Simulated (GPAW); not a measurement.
Crystal: WSeS.

```
CELL_PARAMETERS angstrom
3.24811 0.00000 0.00000
-1.62406 2.81295 0.00000
0.00000 0.00000 13.45876
ATOMIC_POSITIONS crystal
W 0.66667 0.33333 0.74315
W 0.33333 0.66667 0.25685
Se 0.66667 0.33333 0.13072
Se 0.33333 0.66667 0.86928
S 0.33333 0.66667 0.62976
S 0.66667 0.33333 0.37024
```

The cell comes from a database or a generator and needn't be the stable form of this composition.

Base run:

- Program: GPAW 26.7.0
- Functional: PBEsol
- Potentials or basis: PAW data sets generated in the run's folder for this functional
- Cutoff: 600 eV
- Basis: pw
- k mesh: 7 × 7 × 2
- Occupations: fermi-dirac, width 0.05 eV
- Spin: no spin polarisation
- Hubbard terms: W d U = 4 eV

Its results: pressure -1.3 GPa; largest force 0.096 eV/Å.

Problem. The run is repeated on the same cell with these changes: hubbard terms from W d U = 4 eV to W d U = 6 eV. What comes out?

Solution. Pressure 0.1 GPa; largest force 0.218 eV/Å.

Caveats: this functional lacks dispersion, which binds the layers, so the pressure and a relaxed spacing across them are unreliable.

Not every run made on this cell is shown here.

Cost: two timed runs behind this (PBEsol+U band structure; inputs of 6 atoms) took 5.2 min of wall time each, on one thread of Intel Xeon Platinum 8259CL (Skylake/Cascade Lake). The hosts were shared, so the times are rough.
